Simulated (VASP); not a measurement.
# YAs (Fm-3m) in VASP: further runs

One crystal, YAs, is run at these levels: PBE; tasks: single point, relaxation of cell and atoms.

Everything below comes from runs of VASP 6.6.1. Logs are shortened: lines on timing, memory, paths and dates and some standing lists are left out, and cuts for length are marked.

### Step 1. The undisturbed crystal

The structure is cubic, space group Fm-3m (No. 225). The conventional cell has a = 5.825 Å, b = 5.825 Å, c = 5.825 Å, α = 90.00°, β = 90.00°, γ = 90.00°. Around Y (site symmetry m-3m) lie 6 As at 2.91 Å. As (site symmetry m-3m) has 6 Y at 2.91 Å as nearest neighbours.

### Step 2. Single point, PBE (cell and atoms relaxed tightly for response)

INCAR

```
SYSTEM = YAs
PREC = Accurate
ENCUT = 520
EDIFF = 1E-6
ISMEAR = -1
SIGMA = 0.15
LREAL = .False.
LASPH = .True.
NELM = 100
ALGO = Normal
ISIF = 2
LWAVE = .False.
LCHARG = .True.
GGA = PE
LELF = .True.
LVHAR = .True.
NBANDS = 15
```

KPOINTS

```
Automatic mesh
0
Gamma
  12 12 12
  0 0 0
```

POSCAR

```
YAs
1.0
    0.0000000000      2.9123081021      2.9123081021
    2.9123081021      0.0000000000      2.9123081021
    2.9123081021      2.9123081021      0.0000000000
Y As
1 1
Direct
    0.5000000000      0.5000000000      0.5000000000
    0.0000000000      0.0000000000      0.0000000000
```

Potentials or basis: VASP PAW PBE potentials, release 64 (Y_sv, As).

The run is started by

```sh
cat potpaw_PBE.64/Y_sv/POTCAR potpaw_PBE.64/As/POTCAR > POTCAR
mpirun -np 1 vasp_std > vasp.out
```

OUTCAR:

```text
SYSTEM = YAs
   PREC = Accurate
   ENCUT = 520
   EDIFF = 1E-6
   ISMEAR = -1
   LREAL = .False.
   LASPH = .True.
   NELM = 100
   ISIF = 2
   GGA = PE

 ion  position               nearest neighbor table
   1  0.500  0.500  0.500-   2 2.91   2 2.91   2 2.91   2 2.91   2 2.91   2 2.91
   2  0.000  0.000  0.000-   1 2.91   1 2.91   1 2.91   1 2.91   1 2.91   1 2.91

  LATTYP: Found a face centered cubic cell.
 ALAT       =     5.8246162042

  Lattice vectors:

 A1 = (   0.0000000000,   2.9123081021,   2.9123081021)
 A2 = (   2.9123081021,   0.0000000000,   2.9123081021)
 A3 = (   2.9123081021,   2.9123081021,   0.0000000000)

Analysis of symmetry for initial positions (statically):
=====================================================================
 Subroutine PRICEL returns:
 Original cell was already a primitive cell.

 Routine SETGRP: Setting up the symmetry group for a
 face centered cubic supercell.

 Subroutine GETGRP returns: Found 48 space group operations
 (whereof 48 operations were pure point group operations)
 out of a pool of 48 trial point group operations.

The static configuration has the point symmetry O_h .

Analysis of symmetry for dynamics (positions and initial velocities):
=====================================================================
 Subroutine PRICEL returns:
 Original cell was already a primitive cell.

 Routine SETGRP: Setting up the symmetry group for a
 face centered cubic supercell.

 Subroutine GETGRP returns: Found 48 space group operations
 (whereof 48 operations were pure point group operations)
 out of a pool of 48 trial point group operations.

The dynamic configuration has the point symmetry O_h .

 Subroutine INISYM returns: Found 48 space group operations
 (whereof 48 operations are pure point group operations),
 and found     1 'primitive' translations

----------------------------------------------------------------------------------------

                                     Primitive cell

  volume of cell :      49.4017

  direct lattice vectors                    reciprocal lattice vectors
     0.000000000  2.912308102  2.912308102    -0.171685132  0.171685132  0.171685132
     2.912308102  0.000000000  2.912308102     0.171685132 -0.171685132  0.171685132
     2.912308102  2.912308102  0.000000000     0.171685132  0.171685132 -0.171685132

  length of vectors
     4.118625616  4.118625616  4.118625616     0.297367371  0.297367371  0.297367371

  position of ions in fractional coordinates (direct lattice)
     0.500000000  0.500000000  0.500000000
     0.000000000  0.000000000  0.000000000

  ion indices of the primitive-cell ions
   primitive index   ion index
                 1           1
                 2           2

----------------------------------------------------------------------------------------

 KPOINTS: Automatic mesh

Automatic generation of k-mesh.
 Grid dimensions read from file:
 generate k-points for:   12   12   12

 Generating k-lattice:

  Cartesian coordinates                     Fractional coordinates (reciprocal lattice)
    -0.014307094  0.014307094  0.014307094     0.083333333  0.000000000  0.000000000
     0.014307094 -0.014307094  0.014307094     0.000000000  0.083333333  0.000000000
     0.014307094  0.014307094 -0.014307094     0.000000000  0.000000000  0.083333333

  Length of vectors
     0.024780614  0.024780614  0.024780614

  Shift w.r.t. Gamma in fractional coordinates (k-lattice)
     0.000000000  0.000000000  0.000000000

 Subroutine IBZKPT returns following result:
 ===========================================

 Found     72 irreducible k-points:

 Following reciprocal coordinates:
            Coordinates               Weight
  0.000000  0.000000  0.000000      1.000000
  0.083333  0.000000  0.000000      8.000000
  0.166667  0.000000  0.000000      8.000000
  0.250000  0.000000  0.000000      8.000000
  0.333333  0.000000  0.000000      8.000000
  0.416667  0.000000  0.000000      8.000000
[... 16 lines left out ...]
  0.500000  0.166667  0.000000     24.000000
 -0.416667  0.166667  0.000000     24.000000
 [... further k-points ...]
   k-points           NKPTS =     72   k-points in BZ     NKDIM =     72   number of bands    NBANDS=     15
   number of dos      NEDOS =    301   number of ions     NIONS =      2
   total plane-waves  NPLWV =  32768
   dimension x,y,z NGX =    32 NGY =   32 NGZ =   32
   dimension x,y,z NGXF=    64 NGYF=   64 NGZF=   64
   ions per type =               1   1
   NGX,Y,Z   is equivalent  to a cutoff of  12.92, 12.92, 12.92 a.u.
   NGXF,Y,Z  is equivalent  to a cutoff of  25.83, 25.83, 25.83 a.u.
 SYSTEM =  YAs
   PREC   = accura    normal or accurate (medium, high low for compatibility)
   ISTART =      0    job   : 0-new  1-cont  2-samecut
   ICHARG =      2    charge: 1-file 2-atom 10-const
   ISPIN  =      1    spin polarized calculation?
   LNONCOLLINEAR =      F non collinear calculations
   LSORBIT =      F    spin-orbit coupling
   LASPH  =      T    aspherical Exc in radial PAW
   ENCUT  =  520.0 eV  38.22 Ry    6.18 a.u.   7.66  7.66  7.66*2*pi/ulx,y,z
   NELM   =    100;   NELMIN=  2; NELMDL= -5     # of ELM steps
   EDIFF  = 0.1E-05   stopping-criterion for ELM
   LREAL  =      F    real-space projection
   EDIFFG = 0.1E-04   stopping-criterion for IOM
   NSW    =      0    number of steps for IOM
   IBRION =     -1    ionic relax: 0-MD 1-quasi-New 2-CG
   NFREE  =      0    steps in history (QN), initial steepest desc. (CG)
   ISIF   =      2    stress and relaxation
   ISYM   =      2    0-nonsym 1-usesym 2-fastsym
   POTIM  = 0.5000    time-step for ionic-motion
   TEBEG  =    0.0;   TEEND  =   0.0 temperature during run
   PSTRESS=    0.0 pullay stress
   NELECT =      16.0000    total number of electrons
   NUPDOWN=      -1.0000    fix difference up-down
   EMIN   =  10.00;   EMAX   =-10.00  energy-range for DOS
   EFERMI =   0.00;   METHOD = LEGACY
   ISMEAR =    -1;   SIGMA  =   0.15  broadening in eV -4-tet -1-fermi 0-gaus
   EFERMI_NEDOS =   21; number of points for ismear=-14 and -15
   IALGO  =     38    algorithm
   IMIX   =      4    mixing-type and parameters
     AMIX     =   0.40;   BMIX     =  1.00
     AMIX_MAG =   1.60;   BMIX_MAG =  1.00
  volume/ion in A,a.u.               =      24.70       166.69
  Fermi-wavevector in a.u.,A,eV,Ry     =   1.124262  2.124547 17.197287  1.263965
  Thomas-Fermi vector in A             =   2.260933
   LORBIT       =      0    0 simple, 1 ext, 2 COOP (PROOUT), +10 PAW based schemes
   GGA     = PE    functional components
   LHFCALC =     F    Hartree Fock is set to
   AEXX    =    0.0000 exact exchange contribution
   IVDW    =     0    specifies the selected vdW correction
   LEPSILON=     F    determine dielectric tensor
   LRPA    =     F    only Hartree local field effects (RPA)
 non-spin polarized calculation
  energy-cutoff  :      520.00
  volume of cell :       49.40
 maximum number of plane-waves:      1363
   NGX = 15   NGY = 15   NGZ = 15

 number of electron      16.0000000 magnetization

 Free energy of the ion-electron system (eV)
  ---------------------------------------------------
  ext. energy  EPLUGINS =         0.00000000
  ---------------------------------------------------
  free energy    TOTEN  =       -14.24513127 eV

  energy without entropy =      -14.22564934  energy(sigma->0) =      -14.23539030

 E-fermi :   3.9937     XC(G=0):  -9.9582

 val. band max:        3.9178144782   @ k =   0.3333   0.3333   0.0000
 cond. band min:       4.0283434368   @ k =   0.0833   0.0000   0.0000
 fundamental gap:      0.1105289587
 Fermi energy:         3.9936945340

 k-point     1 :       0.0000    0.0000    0.0000
  band No.  band energies     occupation
      1     -38.4750      2.00000
      2     -18.4102      2.00000
      3     -18.4102      2.00000
      4     -18.4102      2.00000
      5      -6.9378      2.00000
      6       4.4606      0.08515
      7       4.4606      0.08515
      8       4.4606      0.08515
      9       5.3854      0.00019
     10       5.3854      0.00019
     11       5.3854      0.00019
     12       6.1212      0.00000
     13       6.1212      0.00000
     14       7.5645      0.00000
     15      11.6592      0.00000

 k-point     2 :       0.0833    0.0000    0.0000
  band No.  band energies     occupation
      1     -38.4742      2.00000
      2     -18.4240      2.00000
      3     -18.4112      2.00000
      4     -18.4112      2.00000
      5      -6.8621      2.00000
      6       3.7348      1.69779
      7       4.0283      0.88501
      8       4.0283      0.88501
      9       5.5404      0.00007
     10       5.5404      0.00007
     11       5.6438      0.00003
     12       6.6248      0.00000
     13       6.6248      0.00000
     14       8.0861      0.00000
     15      11.9182      0.00000

 k-point     3 :       0.1667    0.0000    0.0000
  band No.  band energies     occupation
      1     -38.4720      2.00000
      2     -18.4613      2.00000
      3     -18.4140      2.00000
      4     -18.4140      2.00000
      5      -6.6465      2.00000
      6       2.5865      1.99983
      7       3.3611      1.97095
      8       3.3611      1.97095
      9       5.8437      0.00001
     10       5.8469      0.00001
     11       5.8469      0.00001
     12       7.6496      0.00000
     13       7.6496      0.00000
     14       9.1870      0.00000
     15      12.5037      0.00000
[... 343 lines left out ...]
 k-point    23 :       0.5000    0.1667    0.0000
  band No.  band energies     occupation
      1     -38.4621      2.00000
      2     -18.5845      2.00000
      3     -18.4524      2.00000
      4     -18.4373      2.00000
      5      -5.6608      2.00000
      6       0.1750      2.00000
      7       1.8649      2.00000
      8       2.2456      1.99998
      9       6.2690      0.00000
     10       7.7937      0.00000
     11       7.9737      0.00000
     12       8.8731      0.00000
     13       9.6905      0.00000
     14      10.9500      0.00000
     15      12.1588      0.00000

 k-point    24 :      -0.4167    0.1667    0.0000
  band No.  band energies     occupation
      1     -38.4619      2.00000
      2     -18.5870      2.00000
      3     -18.4591      2.00000
      4     -18.4322      2.00000
      5      -5.6141      2.00000
      6       0.0888      2.00000
      7       1.8670      2.00000
      8       2.1086      1.99999
      9       6.9669      0.00000
     10       7.4819      0.00000
     11       7.5322      0.00000
     12       9.0884      0.00000
     13       9.9172      0.00000
     14      10.6558      0.00000
     15      12.6311      0.00000

 [... further k-points ...]
[... 5 lines left out ...]
  --------------------------------------------------------------------------------------
  -------------------------------------------------------------------------------------
  Total        0.0151232      0.0151232      0.0151232      0.0000000      0.0000000      0.0000000
  in kB        0.4904684      0.4904684      0.4904684      0.0000000      0.0000000      0.0000000
  external PRESSURE =       0.4904684 kB  Pullay stress =       0.0000000 kB

 VOLUME and BASIS-vectors are now :
 -----------------------------------------------------------------------------
  energy-cutoff  :      520.00
  volume of cell :       49.40
      direct lattice vectors                 reciprocal lattice vectors
     0.000000000  2.912308102  2.912308102    -0.171685132  0.171685132  0.171685132
     2.912308102  0.000000000  2.912308102     0.171685132 -0.171685132  0.171685132
     2.912308102  2.912308102  0.000000000     0.171685132  0.171685132 -0.171685132

 POSITION                                       TOTAL-FORCE (eV/Angst)
 -----------------------------------------------------------------------------------
      2.91231      2.91231      2.91231         0.000000      0.000000      0.000000
      0.00000      0.00000      0.00000         0.000000      0.000000      0.000000
 -----------------------------------------------------------------------------------
    total drift:                                0.000000     -0.000000      0.000000

  FREE ENERGIE OF THE ION-ELECTRON SYSTEM (eV)
  ---------------------------------------------------
  free  energy   TOTEN  =       -14.2451312693 eV

  energy  without entropy=      -14.2256493378  energy(sigma->0) =      -14.23539030
```

Run time: 26 s. Hardware: 1 thread of Intel Xeon 6975P-C (Granite Rapids), shared host; peak memory 0.23 GiB.

What came out:

- Free energy: -14.2451 eV
- Pressure: 0.0 GPa
- Band gap on the k mesh: none (metal or under the smearing width)

### Step 3. Relaxation of cell and atoms, PBE (cell and atoms relaxed tightly for response)

INCAR

```
  PREC = Accurate
  ENCUT = 600
  EDIFF = 1E-6
  ISMEAR = -1
  SIGMA = 0.15
  LREAL = False
  LASPH = True
  NELM = 100
  ALGO = Fast
  ISIF = 3
  LWAVE = False
  LCHARG = False
  GGA = PE
  IBRION = 2
  NSW = 80
  EDIFFG = -0.001
```

KPOINTS

```
Automatic mesh
0
Gamma
  12 12 12
```

POSCAR

```
YAs
1.0
    0.0000000000      2.9125925156      2.9125925156
    2.9125925156      0.0000000000      2.9125925156
    2.9125925156      2.9125925156      0.0000000000
Y As
1 1
Direct
    0.5000000000      0.5000000000      0.5000000000
    0.0000000000      0.0000000000      0.0000000000
```

Potentials or basis: VASP PAW PBE potentials, release 64 (Y_sv, As).

The run is started by

```sh
cat potpaw_PBE.64/Y_sv/POTCAR potpaw_PBE.64/As/POTCAR > POTCAR
mpirun -np 1 vasp_std > vasp.out
```

Run time: 1.9 min. Hardware: 1 thread of Intel Xeon 6975P-C (Granite Rapids), shared host; peak memory 0.28 GiB.

It converged, with:

```
Free energy                            : -14.2452 eV
Relaxed volume                         : 24.72 Å³/atom
Relaxed cell                           : a = 4.119 Å, b = 4.119 Å, c = 4.119 Å, α = 60.00°, β = 60.00°, γ = 60.00°
Space group after relaxing (to 0.05 Å) : Fm-3m (No. 225)
Energy gained by relaxing              : 0.0 meV/atom
Ionic steps                            : 8
Pressure after relaxing                : 0.0 GPa
Band gap on the k mesh                 : none (metal or under the smearing width)
```

Final structure:
```cif
data_structure
_symmetry_space_group_name_H-M 'P 1'
_symmetry_Int_Tables_number 1
_cell_length_a 4.1194
_cell_length_b 4.1194
_cell_length_c 4.1194
_cell_angle_alpha 60.000
_cell_angle_beta 60.000
_cell_angle_gamma 60.000
_cell_volume 49.43
loop_
_atom_site_label
_atom_site_type_symbol
_atom_site_fract_x
_atom_site_fract_y
_atom_site_fract_z
_atom_site_occupancy
Y1 Y 0.50000 0.50000 0.50000 1
As1 As 0.00000 0.00000 0.00000 1
```

Levels at points of the mesh, in eV from the Fermi level:
```
           k point  band 6  band 7  band 8  band 9  band 10  band 11
(0.00, 0.00, 0.00)    0.47    0.47    0.47    1.39     1.39     1.39
(0.50, 0.00, 0.00)   -4.30   -1.99   -1.99    3.66     3.66     3.69
(0.50, 0.50, 0.00)   -2.79   -0.74   -0.74   -0.42     3.13     4.12
```
